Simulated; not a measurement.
# HfO2 (Pnma): a series of runs

The runs below take HfO2 through band structure, with PBEsol, r2SCAN, LDA, PBE.

Program: an electronic-structure code. These are calculated values, not measurements. Logs are shortened: lines on timing, memory, paths and dates and some standing lists are left out, and cuts for length are marked.

## Step 1: The structure

Symmetry: Pnma, No. 62, orthorhombic system. The conventional cell has a = 5.556 Å, b = 3.334 Å, c = 6.505 Å, α = 90.00°, β = 90.00°, γ = 90.00°. Hf (site symmetry m) has 7 O at 2.14 to 2.27 Å as nearest neighbours. O (site symmetry m) is surrounded by 4 Hf at 2.14 to 2.17 Å. O (site symmetry m) is surrounded by 3 Hf at 2.16 to 2.27 Å.

Measurements of this composition are mostly on another form, of space group No. 14.

## Step 2: Band structure, PBEsol

The input, input.yaml:

```yaml
crystal:
  lattice:
    - [5.556395, 0.0, 0.0]
    - [0.0, 3.333597, 0.0]
    - [0.0, 0.0, 6.504995]
  atoms:
    - { symbol: Hf, position: [0.748682, 0.75, 0.607871] }
    - { symbol: Hf, position: [0.251318, 0.25, 0.392129] }
    - { symbol: Hf, position: [0.248682, 0.75, 0.892129] }
    - { symbol: Hf, position: [0.751318, 0.25, 0.107871] }
    - { symbol: O, position: [0.639499, 0.25, 0.4234] }
    - { symbol: O, position: [0.360501, 0.75, 0.5766] }
    - { symbol: O, position: [0.139499, 0.25, 0.0766] }
    - { symbol: O, position: [0.860501, 0.75, 0.9234] }
    - { symbol: O, position: [0.520794, 0.25, 0.841453] }
    - { symbol: O, position: [0.479206, 0.75, 0.158547] }
    - { symbol: O, position: [0.020794, 0.25, 0.658547] }
    - { symbol: O, position: [0.979206, 0.75, 0.341453] }
hamiltonian:
  xc: pbesol
  pseudopotentials: { kind: paw }
kpoints:
  mp_grid: { grid: [5, 8, 4] }
  band_path:
    path:
      - [[0.0, 0.0, 0.0], [0.0, -0.5, 0.0], [-0.5, -0.5, 0.0], [-0.5, 0.0, 0.0], [0.0, 0.0, 0.0], [0.0, 0.0, -0.5], [0.0, -0.5, -0.5], [-0.5, -0.5, -0.5], [-0.5, 0.0, -0.5], [0.0, 0.0, -0.5]]
      - [[-0.5, 0.0, 0.0], [-0.5, 0.0, -0.5]]
      - [[0.0, -0.5, -0.5], [0.0, -0.5, 0.0]]
      - [[-0.5, -0.5, 0.0], [-0.5, -0.5, -0.5]]
    npoints: 10
scf:
  occupations: { method: fermi_dirac, width: 0.05 }
  n_extra_bands: 30
output:
  forces: true
  stress: true
  eigenvalues: true
  fatbands: true
```

Potentials or basis: built-in PAW.

Launch:

```console
$ dft run input.yaml --threads 4 --pin off --max-ram 11264MiB --backend cpu --events-out ev --progress --plain --runs-dir out
```

Log:

```text
Warning: RAYON_NUM_THREADS=4 ignored (pool sized by the plan → 4); use --threads N
scf.n_extra_bands = 30 over 76 filled bands (N_el = 152.0): the run solves 106 bands
Engine: dft, x86_64-unknown-linux-gnu
Pseudopotentials: kind: paw
Pseudopotential: Hf, paw, valence charge 26, recommended cutoff 420 eV (normal), Hf.paw
Pseudopotential: O, paw, valence charge 6, recommended cutoff 420 eV (normal), O.paw
Functional definition: PBEsol
  exchange = pbesol_x
  correlation = pbesol_c
Crystal: 12 atoms, lattice volume = 120.491 Å³
Basis set: ecut = 420 eV, 2361 PW (Γ), exchange–correlation on 80×48×90 points (8 copies of the dense FFT grid, shifted against one another)
Bands: 106, of which v1, the nominal top of the filled ones, is band 76 counted from 1 (75 counted from 0)
Symmetry: 8 space group operations
Space group: Pnma (ITA 62), of the structure as read, at distance tolerance 4.9e-5 Å
k-points: 45 of 160
Non-local potential: Hf, projectors of the file, l = 0: 3, l = 1: 2, l = 2: 2, l = 3: 3
Non-local potential: O, projectors of the file, l = 0: 2, l = 1: 2, l = 2: 1
PAW form: soft (Blöchl's): semilocal exchange-correlation on the pseudo side does not see the compensation charge
PAW frozen core: Hf, regenerated for the run's functional, and the local potential with it (the file was generated under x = pbe(κ = 0.804, μ = 0.2195149727645171), c = pbe(β = 0.06672455060314922))
PAW frozen core: O, regenerated for the run's functional, and the local potential with it (the file was generated under x = pbe(κ = 0.804, μ = 0.2195149727645171), c = pbe(β = 0.06672455060314922))
PAW one-centre angular grid: Hf, 590 points (default); XC on 64 Gauss nodes
PAW one-centre angular grid: O, 110 points (default); XC on 64 Gauss nodes
Initial density: superposition of atomic densities (neutral atoms: chi_scale 0, normalization atom), corrected by the library's trained network
Initial wavefunctions: pseudopotential atomic-orbital guess
Functional: x = pbesol(κ = 0.804, μ = 0.12345679012345678), c = pbesol(β = 0.046)
SCF iter   1: F=—  HF=-66900.110043 eV  |F-HF|=—  |Δ(HF+E_count)|=         —  Δρ=2.04e-2  dr2=4.23e-1  ethr=1.77e-3  ⟨swp⟩=5.1  Hψ=15769  notcnv=0  defer=358
preconditioner: auto → Resta (q_TF=auto, 2.836 Å⁻¹)  ε∞=4.7  [insulator: Δε(μ)=3.090 eV  Ē_g=21.065 eV  σ=0.050 eV  W_gap=1.00  n_scr=42 (ndim 8)  ℏωp=40.6 eV  f_vac=0.000  D(μ)=0.00/eV (n_scr^D=0)  ε∞_Penn≈4.7]
SCF iter   2: F=—  HF=-66900.029138 eV  |F-HF|=—  |Δ(HF+E_count)|=   8.09e-2  Δρ=8.85e-3  dr2=9.66e-2  ethr=2.78e-4  ⟨swp⟩=2.0  Hψ=5785  notcnv=0  defer=1044
SCF iter   3: F=—  HF=-66900.008366 eV  |F-HF|=—  |Δ(HF+E_count)|=   2.08e-2  Δρ=1.54e-3  dr2=2.49e-3  ethr=6.36e-5  ⟨swp⟩=2.0  Hψ=6700  notcnv=0  defer=1046
SCF iter   4: F=—  HF=-66900.007732 eV  |F-HF|=—  |Δ(HF+E_count)|=   6.34e-4  Δρ=6.35e-4  dr2=6.20e-4  ethr=1.64e-6  ⟨swp⟩=2.0  Hψ=6876  notcnv=0  defer=1046
SCF iter   5: F=—  HF=-66900.007281 eV  |F-HF|=—  |Δ(HF+E_count)|=   4.52e-4  Δρ=1.68e-4  dr2=2.13e-5  ethr=4.08e-7  ⟨swp⟩=2.0  Hψ=7142  notcnv=0  defer=1046
SCF iter   6: F=—  HF=-66900.007206 eV  |F-HF|=—  |Δ(HF+E_count)|=   7.42e-5  Δρ=2.63e-5  dr2=1.07e-6  ethr=1.40e-8  ⟨swp⟩=2.4  Hψ=5760  notcnv=0  defer=1046
SCF iter   7: F=—  HF=-66900.007206 eV  |F-HF|=—  |Δ(HF+E_count)|=   2.49e-7  Δρ=7.53e-6  dr2=8.45e-8  ethr=6.58e-11  ⟨swp⟩=10.6  Hψ=26681  notcnv=0
SCF iter   8: F=-66900.007206 eV  HF=-66900.007206 eV  |F-HF|=1.19e-8  |Δ(HF+E_count)|=  7.28e-10  Δρ=2.67e-6  dr2=1.10e-8  ethr=5.56e-11  ⟨swp⟩=4.7  Hψ=16238  notcnv=0
SCF 1 converged in 8 iterations: F = -66900.007206 eV  dr2 = 1.10e-8
NSCF: frozen V_eff on 124 k-points
SCF converged after 8 iterations
Free energy (F): -66900.007206 eV
Harris-Foulkes:  -66900.007206 eV  (|F-HF|=1.19e-8)
Internal energy: -66900.007206 eV  (E = F + TS)
E sigma→0 (E₀):  -66900.007206 eV
Fermi energy:    18.981074 eV
--- Per-component energies (eV) ---
  E_band       = 445.134576
  E_kinetic    = 3083.405223
  E_local      = -21268.171212  (includes V_loc(G=0)·N_el)
  E_nonlocal   = -4564.410268
  E_hartree    = 9800.223225
  E_xc         = -1774.529549
  E_vxc        = -1813.719978  (∫ρ·V_xc dr)
  E_paw        = -28443.038669  (= ΣΔE_a)
  E_vpaw       = 5407.564800  (= ΣTr[D̂ρ^β])
  E_aug_tail   = 0.019793  (compensation charges beyond the density's cutoff)
  E_ewald      = -23738.792418
  E_core_change = 5.286670  (= ΣΔE_core)
  E_smearing   = -0.000000  (= −TS)
  E_closure    = 0.000000  (closes the sum)
  Σ components = -66900.007206   (vs F -66900.007206, Δ=0.00e0)
--- Forces (eV/Å), atoms counted from 1 ---
  atom   1  Hf    -0.00436636     0.00000000     0.01683011
  atom   2  Hf     0.00436636     0.00000000    -0.01683011
  atom   3  Hf    -0.00436636    -0.00000000    -0.01683011
  atom   4  Hf     0.00436636     0.00000000     0.01683011
  atom   5  O     -0.00834078     0.00000000     0.00039749
  atom   6  O      0.00834078     0.00000000    -0.00039749
  atom   7  O     -0.00834078     0.00000000    -0.00039749
  atom   8  O      0.00834078     0.00000000     0.00039749
  atom   9  O      0.00012398    -0.00000000     0.02112839
  atom  10  O     -0.00012398    -0.00000000    -0.02112839
  atom  11  O      0.00012398    -0.00000000    -0.02112839
  atom  12  O     -0.00012398    -0.00000000     0.02112839
  max |Σ_I F_I| component: 6.94e-18 eV/Å
--- Stress (GPa, compression-positive) ---
       -5.857329       0.000000       0.000000
        0.000000      -5.904270       0.000000
        0.000000       0.000000      -5.735654
  P = ⅓ Tr σ = -5.8324 GPa (-58.324 kbar)
--- Band table (eV; the first three rows and the last of 45) ---
  k-point 0: bands = ["-43.3782", "-43.3595", "-43.3591", "-43.3548", "-12.4856", "-12.3371", "-12.2751", "-12.1655", "-12.0886", "-12.0338", "-12.0103", "-11.9368", "-11.9320", "-11.9153", "-11.9057", "-11.8870", "-1.4817", "0.1979", "0.2132", "0.7428", "1.0476", "1.0679", "1.1260", "1.3271", "6.6964", "6.7148", "6.7189", "6.7233", "6.7259", "6.7267", "6.7285", "6.7335", "6.7345", "6.7351", "6.7354", "6.7429", "6.7437", "6.7446", "6.7484", "6.7518", "6.7521", "6.7558", "6.7654", "6.7674", "6.7715", "6.7759", "6.7779", "6.7789", "6.7841", "6.7942", "6.8087", "6.8099", "12.0161", "12.1093", "12.5842", "12.7103", "12.8506", "13.2721", "13.2910", "13.3443", "13.6685", "13.8504", "13.9188", "14.0845", "14.6284", "14.8196", "14.8239", "15.3142", "15.4229", "15.7199", "16.0178", "16.4350", "16.4664", "16.9368", "17.2263", "17.2707", "20.6203", "21.5368", "21.6423", "22.1929", "22.8198", "23.0267", "23.1014", "23.8092", "23.9029", "23.9429", "24.1234", "24.2877", "24.3500", "24.7032", "24.8830", "25.0542", "25.3654", "25.4903", "26.5898", "26.7530", "26.8926", "27.7615", "29.3360", "29.9919", "30.9570", "32.0745", "32.8610", "33.5396", "33.8368", "34.1735"]
  k-point 1: bands = ["-43.3763", "-43.3648", "-43.3558", "-43.3547", "-12.4522", "-12.2930", "-12.2523", "-12.2310", "-12.0809", "-12.0166", "-12.0010", "-11.9870", "-11.9506", "-11.9124", "-11.9042", "-11.9012", "-1.2882", "-0.1631", "0.3072", "0.7110", "1.1067", "1.1284", "1.1330", "1.3075", "6.6982", "6.7130", "6.7215", "6.7236", "6.7276", "6.7297", "6.7315", "6.7343", "6.7385", "6.7391", "6.7393", "6.7423", "6.7429", "6.7429", "6.7482", "6.7491", "6.7574", "6.7585", "6.7585", "6.7624", "6.7714", "6.7715", "6.7756", "6.7762", "6.7796", "6.7886", "6.8152", "6.8210", "11.8550", "11.9707", "12.4247", "12.5060", "12.9870", "13.1171", "13.4877", "13.6492", "13.7474", "13.8577", "14.2349", "14.3933", "14.4486", "14.7804", "14.9130", "15.1261", "15.3966", "15.8329", "16.1335", "16.2868", "16.6657", "16.8276", "16.9310", "17.0973", "20.9446", "21.6245", "21.6977", "22.3037", "22.6351", "22.7718", "22.9058", "23.1810", "24.0745", "24.1101", "24.2229", "24.5196", "24.5642", "24.6228", "25.0357", "25.1951", "25.6186", "25.6531", "26.2465", "26.5413", "26.7072", "27.3072", "29.4941", "29.5872", "31.4988", "32.8023", "33.0308", "33.1582", "33.7216", "34.1388"]
  k-point 2: bands = ["-43.3712", "-43.3712", "-43.3546", "-43.3546", "-12.3651", "-12.3651", "-12.1874", "-12.1874", "-12.1146", "-12.1146", "-11.9775", "-11.9775", "-11.9445", "-11.9445", "-11.9067", "-11.9067", "-0.7819", "-0.7819", "0.5212", "0.5212", "1.1385", "1.1385", "1.2441", "1.2441", "6.7043", "6.7043", "6.7249", "6.7249", "6.7328", "6.7328", "6.7373", "6.7373", "6.7383", "6.7383", "6.7415", "6.7415", "6.7415", "6.7415", "6.7508", "6.7508", "6.7543", "6.7543", "6.7623", "6.7623", "6.7720", "6.7720", "6.7750", "6.7750", "6.7755", "6.7755", "6.8244", "6.8244", "11.7809", "11.7809", "12.3229", "12.3229", "13.3468", "13.3468", "13.4202", "13.4202", "13.8651", "13.8651", "14.3574", "14.3574", "14.6435", "14.6435", "15.3317", "15.3317", "15.6662", "15.6662", "15.9613", "15.9613", "16.7143", "16.7143", "16.8778", "16.8778", "21.4836", "21.4836", "22.2391", "22.2391", "22.4727", "22.4727", "22.6002", "22.6002", "24.1339", "24.1339", "24.2628", "24.2628", "25.0984", "25.0984", "25.4196", "25.4196", "25.8457", "25.8457", "26.1831", "26.1831", "26.2945", "26.2945", "29.4928", "29.4928", "32.7214", "32.7214", "32.9478", "32.9478", "34.0169", "34.0169"]
  k-point 44: bands = ["-43.3528", "-43.3528", "-43.3493", "-43.3493", "-12.4571", "-12.4571", "-12.4131", "-12.4131", "-12.0933", "-12.0933", "-12.0897", "-12.0897", "-12.0007", "-12.0007", "-11.9707", "-11.9707", "0.2815", "0.2815", "0.3638", "0.3638", "0.9610", "0.9610", "0.9651", "0.9651", "6.7156", "6.7156", "6.7164", "6.7164", "6.7364", "6.7364", "6.7384", "6.7384", "6.7417", "6.7417", "6.7468", "6.7468", "6.7508", "6.7508", "6.7547", "6.7547", "6.7595", "6.7595", "6.7624", "6.7624", "6.7718", "6.7718", "6.7792", "6.7792", "6.7855", "6.7855", "6.7876", "6.7876", "11.7384", "11.7384", "11.9181", "11.9181", "12.7112", "12.7112", "12.7919", "12.7919", "13.8369", "13.8369", "14.3411", "14.3411", "15.6127", "15.6127", "15.6587", "15.6587", "15.9577", "15.9577", "16.0531", "16.0531", "16.4964", "16.4964", "16.5681", "16.5681", "22.7836", "22.7836", "23.2627", "23.2627", "23.4257", "23.4257", "23.6069", "23.6069", "24.4700", "24.4700", "24.8194", "24.8194", "25.1474", "25.1474", "25.1540", "25.1540", "25.8027", "25.8027", "25.8113", "25.8113", "30.0458", "30.0458", "30.2113", "30.2113", "31.0158", "31.0158", "31.9086", "31.9086", "34.2576", "34.2576"]
```

Run time: 43 s. Hardware: 4 threads of Intel Xeon at 2.70GHz, shared host; peak memory 1.1 GiB.

What came out:

| Property | Result |
| --- | --- |
| Free energy | -66900.0072 eV |
| Pressure | -5.8 GPa |
| Largest force | 0.021 eV/Å |
| Band gap on the k mesh | 3.35 eV, direct |
| Band gap along the path | 3.35 eV, direct |

Forces in eV/Å, atoms in the order of the input:
```
Hf  -0.004  0.000  0.017
Hf   0.004  0.000 -0.017
Hf  -0.004  0.000 -0.017
Hf   0.004  0.000  0.017
O   -0.008  0.000  0.000
O    0.008  0.000  0.000
O   -0.008  0.000  0.000
O    0.008  0.000  0.000
O    0.000  0.000  0.021
O    0.000  0.000 -0.021
O    0.000  0.000 -0.021
O    0.000  0.000  0.021
```

Stress tensor (GPa, compression positive):
```
-5.86  0.00  0.00
 0.00 -5.90  0.00
 0.00  0.00 -5.74
```

Levels at the corners of the path, in eV from the valence-band top:
| point | band 72 | band 73 | band 74 | band 75 | band 76 | band 77 | band 78 | band 79 | band 80 | band 81 |
| --- | --- | --- | --- | --- | --- | --- | --- | --- | --- | --- |
| Γ | -0.84 | -0.80 | -0.33 | -0.04 | 0.00 | 3.35 | 4.27 | 4.37 | 4.92 | 5.55 |
| X | -1.51 | -0.78 | -0.78 | -0.68 | -0.68 | 5.09 | 5.09 | 5.91 | 5.91 | 5.98 |
| S | -1.22 | -0.71 | -0.71 | -0.71 | -0.71 | 5.62 | 5.62 | 5.62 | 5.62 | 6.62 |
| Y | -0.93 | -0.80 | -0.80 | -0.34 | -0.34 | 4.19 | 4.19 | 5.44 | 5.44 | 5.58 |
| Γ | -0.84 | -0.80 | -0.33 | -0.04 | 0.00 | 3.35 | 4.27 | 4.37 | 4.92 | 5.55 |
| Z | -1.31 | -0.56 | -0.56 | -0.39 | -0.39 | 4.21 | 4.21 | 4.97 | 4.97 | 5.20 |
| U | -1.09 | -0.90 | -0.90 | -0.78 | -0.78 | 5.04 | 5.04 | 6.13 | 6.13 | 6.20 |
| R | -1.26 | -0.72 | -0.72 | -0.72 | -0.72 | 5.77 | 5.77 | 5.77 | 5.77 | 6.21 |
| T | -0.99 | -0.85 | -0.85 | -0.41 | -0.41 | 5.03 | 5.03 | 5.04 | 5.04 | 5.43 |
| Z | -1.31 | -0.56 | -0.56 | -0.39 | -0.39 | 4.21 | 4.21 | 4.97 | 4.97 | 5.20 |
| Y | -0.93 | -0.80 | -0.80 | -0.34 | -0.34 | 4.19 | 4.19 | 5.44 | 5.44 | 5.58 |
| T | -0.99 | -0.85 | -0.85 | -0.41 | -0.41 | 5.03 | 5.03 | 5.04 | 5.04 | 5.43 |
| U | -1.09 | -0.90 | -0.90 | -0.78 | -0.78 | 5.04 | 5.04 | 6.13 | 6.13 | 6.20 |
| X | -1.51 | -0.78 | -0.78 | -0.68 | -0.68 | 5.09 | 5.09 | 5.91 | 5.91 | 5.98 |
| S | -1.22 | -0.71 | -0.71 | -0.71 | -0.71 | 5.62 | 5.62 | 5.62 | 5.62 | 6.62 |
| R | -1.26 | -0.72 | -0.72 | -0.72 | -0.72 | 5.77 | 5.77 | 5.77 | 5.77 | 6.21 |

Caveat: the pressure holds a Pulay correction of +1.0 GPa for the finite cutoff; spin-orbit coupling is left out, which moves the levels of the heavy elements; the PAW data sets come from PBE, with cores solved anew for the run's functional, which leaves a small shift of forces and pressure.

[end of part 1 of 2]
